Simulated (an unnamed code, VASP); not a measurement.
## CsBr: VASP beside the unnamed code

Contents of INCAR:

```
SYSTEM = CsBr
PREC     = Accurate       ! precision mode
ENCUT    = 520            ! plane-wave cutoff, eV
EDIFF    = 1E-8           ! SCF threshold, eV
ISMEAR   = -1             ! smearing method
SIGMA    = 0.02           ! smearing width, eV
LREAL    = .FALSE.        ! projectors in reciprocal space
LASPH    = .TRUE.         ! aspherical terms in the spheres
NELM     = 100            ! most SCF steps
ALGO     = Normal         ! electronic algorithm
ISIF     = 2              ! what is computed and relaxed
LWAVE    = .FALSE.        ! write WAVECAR
LCHARG   = .FALSE.        ! write CHGCAR
GGA      = PS             ! functional
LEFG     = .TRUE.       
NBANDS   = 15             ! bands
```

Contents of KPOINTS:

```
Automatic mesh
0
G
  6 6 6
  0 0 0
```

File POSCAR:

```
CsBr
1.0
    0.0000000000      3.7328382898      3.7328382898
    3.7328382898      0.0000000000      3.7328382898
    3.7328382898      3.7328382898      0.0000000000
Cs Br
1 1
Direct
    0.0000000000      0.0000000000      0.0000000000
    0.5000000000      0.5000000000      0.5000000000
```

Input for the unnamed code:

```yaml
crystal:
  lattice:
    - [0.0, 3.7328382898, 3.7328382898]
    - [3.7328382898, 0.0, 3.7328382898]
    - [3.7328382898, 3.7328382898, 0.0]
  atoms:
    - { symbol: Cs, position: [0.0, 0.0, 0.0] }
    - { symbol: Br, position: [0.5, 0.5, 0.5] }
kpoints:
  mp_grid: { grid: [6, 6, 6] }
scf:
  occupations: { method: fermi_dirac, width: 0.02 }
hamiltonian:
  xc: pbesol
  pseudopotentials: { kind: paw }
output:
  forces: true
  stress: true
  eigenvalues: true
  efg: { contact_densities: true }
```

Change from the starting cell: volume scaled by 1.06, PAW files.

Alike in both runs: task electric field gradients; functional PBEsol; k mesh 6 × 6 × 6; occupations fermi-dirac, width 0.02 eV; no spin polarisation.

|  | VASP | unnamed code |
| --- | --- | --- |
| version | VASP 6.6.1 | unnamed code |
| potentials or method | VASP PAW PBE potentials, release 64 (Cs_sv, Br) | PAW with the unnamed code's default frozen-core files, scalar-relativistic |
| plane-wave cutoff (eV) | 520 | 420 |
| valence electrons in the cell | 16 | 16 |

|  | VASP | unnamed code | unnamed code less VASP |
| --- | --- | --- | --- |
| gap on the k mesh at the Fermi level (eV) | 4.08 | 4.09 | +0.009 |
| pressure (GPa) | -1.0 | -1.0 | -0.02 |
| Vzz of the field gradient on the site that differs most (V/Å²) | 0.0 | 0.0 | 0.00 |

The unnamed code warned: «gradients_without_spin_orbit».

Caveats: the PAW data sets were made with another functional, which shifts forces and pressure a little (VASP); spin-orbit coupling is left out, which moves the levels of the heavy elements.
